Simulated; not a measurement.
Formation energy of LaGaO3

Computed with an electronic-structure code (plane waves, PAW, 500 eV cutoff): r²SCAN, scalar-relativistic, no spin polarisation, Γ-centred 4×4×4 mesh, 0.05 eV Gaussian smearing; PAW files: the program's generated set soft_2.

The chain of runs began from a cell as deposited in COD, expanded in volume.

The structure is trigonal, space group R-3c (No. 167). The conventional cell has a = 5.531 Å, b = 5.531 Å, c = 13.352 Å, α = 90.00°, β = 90.00°, γ = 120.00°. La (site symmetry 32) is surrounded by 9 O at 2.43 to 2.76 Å. Around Ga (site symmetry -3) lie 6 O at 1.97 Å. O (site symmetry 2) is surrounded by 2 Ga at 1.97 Å. (Neighbours are counted to 15 % beyond the shortest distance.)

The elements were computed in their standard states (gases as isolated molecules) with the same datasets, cutoff and functional. Absolute energies hang on the potentials; compare differences alone.

Energy of the relaxed cell (10 atoms, smearing extrapolated to zero): -23535.435 eV. Elements, in eV/atom: La -6264.678, Ga -3790.267, O -565.983.

**Question.** What is the formation energy?

**Answer.** [-23535.435 − (2 × -6264.678 + 2 × -3790.267 + 6 × -565.983)] / 10 = -2.96 eV/atom, or -286 kJ per mole of atoms.

The value is for 0 K, without zero-point energy and without any correction for the binding of gas molecules. Uncorrected semilocal values for oxides, chalcogenides and halides often miss by tenths of an eV an atom. A negative value shows stability against the elements alone, not against other compounds or structures.

Formal charges La³⁺, Ga³⁺, O²⁻ balance and leave closed shells on every ion, so a band insulator is expected, and the gap is 4.45 eV.

Kohn–Sham gaps of semilocal functionals lie under measured ones, often by a third or more. For elements this heavy, spin–orbit coupling would shift levels and gaps; it isn't included here.

Cost: the r2SCAN single point behind this (10 atoms in its input) took 8 s of wall time on 4 threads of Intel Xeon 6975P-C (Granite Rapids), with a peak memory of 1.1 GiB. Command: `dft run input.yaml --threads 4 --pin off --max-ram 8192MiB --backend cpu --events-out ev --progress --plain --runs-dir out`. The host was shared, so the time is rough. The program was a development build.
